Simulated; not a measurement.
Bands of BeCo

```
Be Co
1.0
     2.57175    0.00000    0.00000
     0.00000    2.57175    0.00000
     0.00000    0.00000    2.57175
Be Co
1 1
Cartesian
  0.0000 0.0000 0.0000
  1.2859 1.2859 1.2859
```

Atoms are numbered in the order listed.

The conventional cell has a = 2.572 Å, b = 2.572 Å, c = 2.572 Å, α = 90.00°, β = 90.00°, γ = 90.00°. Around Be (atom 1) lie 8 Co at 2.23 Å. Co (atom 2) is surrounded by 8 Be at 2.23 Å.

The cell is the one relaxed in the Materials Project (mp-2773), not relaxed further here; entries there can be hypothetical.

Computed with DFT, LDA, all-electron LAPW, Dirac equation with spin-orbit coupling.

Numerical set-up: a Γ-centred 13×13×13 k mesh, Fermi–Dirac smearing of 0.03 eV, basis error target 0.5 meV/atom, spin-polarised from start moments Co2 -2 μB, magnetisation along z, ending with a spin moment of 0.38 μB in the cell.

Points in fractions of the reciprocal vectors of this cell: Γ (0, 0, 0), X (0, 0.5, 0), M (0.5, 0.5, 0), R (0.5, 0.5, 0.5). The path joins them by straight lines in the order Γ–X–M–Γ–R–X–R–M; legs that retrace an earlier one aren't tabulated. Energies are in eV from the Fermi level.

(1) List the levels at M between -14 and 7 eV.

(2) List the levels at X between -14 and 7 eV.

(3) List the levels at Γ between -14 and 7 eV.

(4) What is the band gap?

Results:

(1) -4.38, -4.16, -2.54, -2.28, -1.38, -1.37, -1.29, -1.28, -1.02, -0.95, -0.62, -0.56, 0.48, 0.85, 6.56, 6.73.

(2) -6.15, -6.08, -4.09, -4.08, -2.45, -2.16, -1.47 (×2), -1.10 (×2), -0.10, 0.33, 1.30, 1.63.

(3) -9.65, -9.63, -2.95 (×2), -2.68 (×2), -0.25, -0.21, -0.17, 0.18, 0.22, 0.26.

(4) none: bands cross the Fermi level, a metal.

Cost: the run behind this (2 atoms in its input) needed 5.7 min on one thread (processor not recorded). The program was a development build.
